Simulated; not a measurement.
# SiO2 (P6_422): band structure with LDA

Aim: the band structure of SiO2 with LDA.

Everything below comes from runs of the program. Logs are shortened: lines on timing, memory, paths and dates and some standing lists are left out, and cuts for length are marked.

## 1. The structure

It takes space group P6_422 (No. 181, hexagonal). The conventional cell has a = 5.061 Å, b = 5.061 Å, c = 5.541 Å, α = 90.00°, β = 90.00°, γ = 120.00°. Around Si (site symmetry 222) lie 4 O at 1.61 Å. O (site symmetry 2) has 2 Si at 1.61 Å as nearest neighbours.

The cell comes from a database or a generator and needn't be the stable form of this composition.

## 2. Band structure, LDA

input.yaml

```yaml
crystal:
  lattice:
    - [5.0605222284, 0.0, 0.0]
    - [-2.5302611142, 4.3825408062, 0.0]
    - [0.0, 0.0, 5.54135331]
  atoms:
    - { symbol: Si, position: [0.5, 0.0, 0.0] }
    - { symbol: Si, position: [0.5, 0.5, 0.6666666667] }
    - { symbol: Si, position: [0.0, 0.5, 0.3333333333] }
    - { symbol: O, position: [0.20860537, 0.79139463, 0.1666666667] }
    - { symbol: O, position: [0.20860537, 0.41721074, 0.5] }
    - { symbol: O, position: [0.41721074, 0.20860537, 0.8333333333] }
    - { symbol: O, position: [0.79139463, 0.20860537, 0.1666666667] }
    - { symbol: O, position: [0.79139463, 0.58278926, 0.5] }
    - { symbol: O, position: [0.58278926, 0.79139463, 0.8333333333] }
hamiltonian:
  xc: lda
  pseudopotentials: { kind: paw }
kpoints:
  mp_grid: { grid: [6, 6, 5] }
  band_path:
    path:
      - [[0.0, 0.0, 0.0], [0.5, 0.0, 0.0], [0.3333333333, 0.3333333333, 0.0], [0.0, 0.0, 0.0], [0.0, 0.0, 0.5], [0.5, 0.0, 0.5], [0.3333333333, 0.3333333333, 0.5], [0.0, 0.0, 0.5]]
      - [[0.5, 0.0, 0.5], [0.5, 0.0, 0.0]]
      - [[0.3333333333, 0.3333333333, 0.0], [0.3333333333, 0.3333333333, 0.5]]
    npoints: 10
scf:
  occupations: { method: fermi_dirac, width: 0.05 }
  n_extra_bands: 22
output:
  forces: true
  stress: true
  eigenvalues: true
  fatbands: true
  write_density: true
  write_potential: true
  elf: true
  volumetric_format: npy
```

Potentials or basis: built-in PAW.

The run is started by

```
$ dft run input.yaml --threads 4 --pin off --max-ram 11264MiB --backend cpu --events-out ev --progress --plain --runs-dir out
```

Output:

```text
Warning: RAYON_NUM_THREADS=4 ignored (pool sized by the plan → 4); use --threads N
scf.n_extra_bands = 22 over 24 filled bands (N_el = 48.0): the run solves 46 bands
Engine: dft, aarch64-unknown-linux-gnu
Pseudopotentials: kind: paw
Pseudopotential: Si, paw, valence charge 4, recommended cutoff 420 eV (normal), Si.paw
Pseudopotential: O, paw, valence charge 6, recommended cutoff 420 eV (normal), O.paw
Functional definition: SPW92
  exchange = slater_x
  correlation = pw_c
Crystal: 9 atoms, lattice volume = 122.896 Å³
Basis set: ecut = 420 eV, 2449 PW (Γ)
Bands: 46, of which v1, the nominal top of the filled ones, is band 24 counted from 1 (23 counted from 0)
Symmetry: 12 space group operations
Space group: P6422 (ITA 181), of the structure as read, at distance tolerance 5.0e-5 Å
k-points: 21 of 180 (time reversal used)
Non-local potential: Si, projectors of the file, l = 0: 2, l = 1: 2, l = 2: 2
Non-local potential: O, projectors of the file, l = 0: 2, l = 1: 2, l = 2: 1
PAW form: soft (Blöchl's): semilocal exchange-correlation on the pseudo side does not see the compensation charge
PAW frozen core: Si, regenerated for the run's functional, and the local potential with it (the file was generated under x = pbe(κ = 0.804, μ = 0.2195149727645171), c = pbe(β = 0.06672455060314922))
PAW frozen core: O, regenerated for the run's functional, and the local potential with it (the file was generated under x = pbe(κ = 0.804, μ = 0.2195149727645171), c = pbe(β = 0.06672455060314922))
PAW one-centre angular grid: Si, 110 points (default); XC on 64 Gauss nodes
PAW one-centre angular grid: O, 110 points (default); XC on 64 Gauss nodes
Initial density: superposition of atomic densities (neutral atoms: chi_scale 0, normalization atom), corrected by the library's trained network
Initial wavefunctions: pseudopotential atomic-orbital guess
Functional: x = slater, c = lda
SCF iter   1: F=—  HF=-5168.095024 eV  |F-HF|=—  |Δ(HF+E_count)|=         —  Δρ=1.37e-2  dr2=2.07e-1  ethr=1.77e-3  ⟨swp⟩=6.0  Hψ=4949  notcnv=0  defer=206
preconditioner: auto → Resta (q_TF=auto, 2.333 Å⁻¹)  ε∞=2.5  [insulator: Δε(μ)=5.269 eV  Ē_g=19.230 eV  σ=0.050 eV  W_gap=1.00  n_scr=22 (ndim 8)  ℏωp=23.2 eV  f_vac=0.192  D(μ)=0.00/eV (n_scr^D=0)  ε∞_Penn≈2.5]
SCF iter   2: F=—  HF=-5168.037050 eV  |F-HF|=—  |Δ(HF+E_count)|=   5.80e-2  Δρ=3.88e-3  dr2=6.03e-3  ethr=4.32e-4  ⟨swp⟩=2.9  Hψ=1719  notcnv=0  defer=315
SCF iter   3: F=—  HF=-5168.035069 eV  |F-HF|=—  |Δ(HF+E_count)|=   1.98e-3  Δρ=1.61e-3  dr2=1.87e-3  ethr=1.26e-5  ⟨swp⟩=2.7  Hψ=1206  notcnv=0  defer=315
SCF iter   4: F=—  HF=-5168.034509 eV  |F-HF|=—  |Δ(HF+E_count)|=   5.60e-4  Δρ=4.91e-4  dr2=1.92e-4  ethr=3.89e-6  ⟨swp⟩=1.0  Hψ=651  notcnv=0  defer=315
SCF iter   5: F=—  HF=-5168.034461 eV  |F-HF|=—  |Δ(HF+E_count)|=   4.77e-5  Δρ=7.35e-5  dr2=5.03e-6  ethr=4.01e-7  ⟨swp⟩=1.5  Hψ=849  notcnv=0  defer=315
SCF iter   6: F=—  HF=-5168.034461 eV  |F-HF|=—  |Δ(HF+E_count)|=   1.78e-7  Δρ=7.53e-6  dr2=4.03e-8  ethr=2.08e-10  ⟨swp⟩=16.5  Hψ=8398  notcnv=0
SCF iter   7: F=-5168.034461 eV  HF=-5168.034461 eV  |F-HF|=1.00e-10  |Δ(HF+E_count)|=   5.44e-9  Δρ=6.09e-7  dr2=2.98e-10  ethr=8.39e-11  ⟨swp⟩=6.0  Hψ=4204  notcnv=0
SCF 1 converged in 7 iterations: F = -5168.034461 eV  dr2 = 2.98e-10
NSCF: frozen V_eff on 93 k-points
SCF converged after 7 iterations
Free energy (F): -5168.034461 eV
Harris-Foulkes:  -5168.034461 eV  (|F-HF|=1.00e-10)
Internal energy: -5168.034461 eV  (E = F + TS)
E sigma→0 (E₀):  -5168.034461 eV
Fermi energy:    4.329297 eV
--- Per-component energies (eV) ---
  E_band       = -257.131667
  E_kinetic    = 1201.227570
  E_local      = -3181.311855  (includes V_loc(G=0)·N_el)
  E_nonlocal   = 376.322241
  E_hartree    = 1144.758124
  E_xc         = -601.605377
  E_vxc        = -703.969720  (∫ρ·V_xc dr)
  E_paw        = -2349.508690  (= ΣΔE_a)
  E_vpaw       = -238.932796  (= ΣTr[D̂ρ^β])
  E_aug_tail   = 0.015994  (compensation charges beyond the density's cutoff)
  E_ewald      = -1758.766989
  E_core_change = 0.834521  (= ΣΔE_core)
  E_smearing   = -0.000000  (= −TS)
  E_closure    = -0.000000  (closes the sum)
  Σ components = -5168.034461   (vs F -5168.034461, Δ=0.00e0)
--- Forces (eV/Å), atoms counted from 1 ---
  atom   1  Si    -0.00000000     0.00000000    -0.00000000
  atom   2  Si     0.00000000    -0.00000000     0.00000000
  atom   3  Si     0.00000000     0.00000000     0.00000000
  atom   4  O      0.01700304    -0.00981671    -0.00000000
  atom   5  O      0.00000000     0.01963342    -0.00000000
  atom   6  O      0.01700304     0.00981671     0.00000000
  atom   7  O     -0.01700304     0.00981671     0.00000000
  atom   8  O      0.00000000    -0.01963342    -0.00000000
  atom   9  O     -0.01700304    -0.00981671     0.00000000
  max |Σ_I F_I| component: 2.08e-17 eV/Å
--- Stress (GPa, compression-positive) ---
       -1.712246       0.000000       0.000000
        0.000000      -1.712246       0.000000
        0.000000       0.000000      -1.720182
  P = ⅓ Tr σ = -1.7149 GPa (-17.149 kbar)
--- Band table (eV; the first three rows and the last of 21) ---
  k-point 0: bands = ["-17.6645", "-16.1585", "-16.1585", "-15.5333", "-15.4793", "-15.4793", "-7.0716", "-7.0716", "-4.2544", "-3.9770", "-3.8829", "-3.8829", "-1.4063", "-1.3950", "-1.3950", "-1.0750", "-0.2280", "-0.2220", "-0.2220", "0.5201", "0.5201", "1.0453", "1.0453", "1.3283", "6.9726", "10.2300", "10.2300", "10.4778", "10.4778", "11.3595", "12.3761", "13.4143", "14.3630", "14.3630", "14.8346", "14.8346", "14.8769", "15.1073", "15.1073", "16.1589", "16.1589", "16.4512", "16.4512", "16.9874", "18.0574", "18.0574"]
  k-point 1: bands = ["-17.5904", "-16.6132", "-15.7552", "-15.5278", "-15.4858", "-15.4774", "-7.7988", "-6.1872", "-4.3000", "-4.1913", "-4.1309", "-3.5065", "-1.4656", "-1.3283", "-1.2152", "-0.9638", "-0.4112", "-0.2965", "-0.2416", "0.0018", "0.6346", "0.9538", "1.3747", "1.3931", "7.3339", "9.9986", "10.0896", "10.3658", "10.9568", "11.6131", "12.1850", "13.2526", "13.9306", "14.1801", "14.1927", "14.5638", "14.7326", "14.8867", "15.2971", "15.7927", "16.3377", "16.5826", "16.7087", "17.5980", "17.9401", "18.3357"]
  k-point 2: bands = ["-17.3746", "-17.0371", "-15.5141", "-15.5095", "-15.4982", "-15.4775", "-8.2167", "-5.3075", "-4.5870", "-4.3719", "-4.3566", "-3.2222", "-1.3504", "-1.1936", "-1.0660", "-0.7140", "-0.6996", "-0.4827", "-0.4661", "-0.3258", "0.3813", "1.1991", "1.4774", "1.5286", "8.2454", "9.3267", "9.7681", "10.7295", "11.4810", "11.5672", "12.2868", "13.1479", "13.2884", "13.5683", "13.6424", "13.9283", "14.6426", "14.8161", "15.2008", "16.2627", "16.2754", "16.3434", "16.4367", "18.4648", "18.6773", "18.9080"]
  k-point 20: bands = ["-17.1423", "-16.5893", "-16.3786", "-15.5437", "-15.5171", "-15.5047", "-6.7514", "-6.2100", "-5.3743", "-3.9748", "-3.6582", "-3.6571", "-1.7869", "-1.4276", "-1.3927", "-0.6209", "-0.5333", "-0.4904", "0.2612", "0.4723", "0.5407", "0.7449", "0.7925", "1.0184", "9.9937", "10.3038", "10.8642", "10.8986", "11.3290", "11.4863", "11.6324", "12.1293", "12.4729", "12.5638", "12.9553", "13.3554", "14.3793", "14.7090", "16.5569", "16.5623", "16.7675", "17.5134", "17.6473", "17.8377", "18.2378", "18.8985"]
```

Run time: 16 s. Hardware: 4 threads of Arm Neoverse V2, shared host; peak memory 0.56 GiB.

What came out:

```yaml
Free_energy: -5168.0345 eV
Pressure: -1.7 GPa
Largest_force: 0.020 eV/Å
Band_gap_on_the_k_mesh: 5.44 eV, indirect (least direct gap 5.64 eV)
Band_gap_along_the_path: 5.44 eV, indirect (least direct gap 5.64 eV)
```

Forces on the atoms (eV/Å):
```
Si   0.000  0.000  0.000
Si   0.000  0.000  0.000
Si   0.000  0.000  0.000
O    0.017 -0.010  0.000
O    0.000  0.020  0.000
O    0.017  0.010  0.000
O   -0.017  0.010  0.000
O    0.000 -0.020  0.000
O   -0.017 -0.010  0.000
```

Levels at the corners of the path, in eV from the valence-band top:
```
point  band 21  band 22  band 23  band 24  band 25  band 26  band 27  band 28
    Γ    -1.01    -0.48    -0.48    -0.20     5.44     8.70     8.70     8.95
    M    -1.18    -1.02    -0.36    -0.01     7.49     8.31     9.35     9.43
    K    -1.47    -0.50    -0.50    -0.07     8.23     8.23     8.81     9.26
    Γ    -1.01    -0.48    -0.48    -0.20     5.44     8.70     8.70     8.95
    A    -1.18    -0.30    -0.01    -0.01     7.26     7.26     8.20     9.55
    L    -0.94    -0.74    -0.71    -0.35     8.46     8.89     8.97     9.12
    H    -0.92    -0.89    -0.68    -0.68     8.47     9.14     9.14     9.35
    A    -1.18    -0.30    -0.01    -0.01     7.26     7.26     8.20     9.55
    L    -0.94    -0.74    -0.71    -0.35     8.46     8.89     8.97     9.12
    M    -1.18    -1.02    -0.36    -0.01     7.49     8.31     9.35     9.43
    K    -1.47    -0.50    -0.50    -0.07     8.23     8.23     8.81     9.26
    H    -0.92    -0.89    -0.68    -0.68     8.47     9.14     9.14     9.35
```

Caveat: the pressure holds a Pulay correction of +0.8 GPa for the finite cutoff; the PAW data sets come from PBE, with cores solved anew for the run's functional, which leaves a small shift of forces and pressure. LDA gaps usually lie below the measured ones, often by a third to a half.
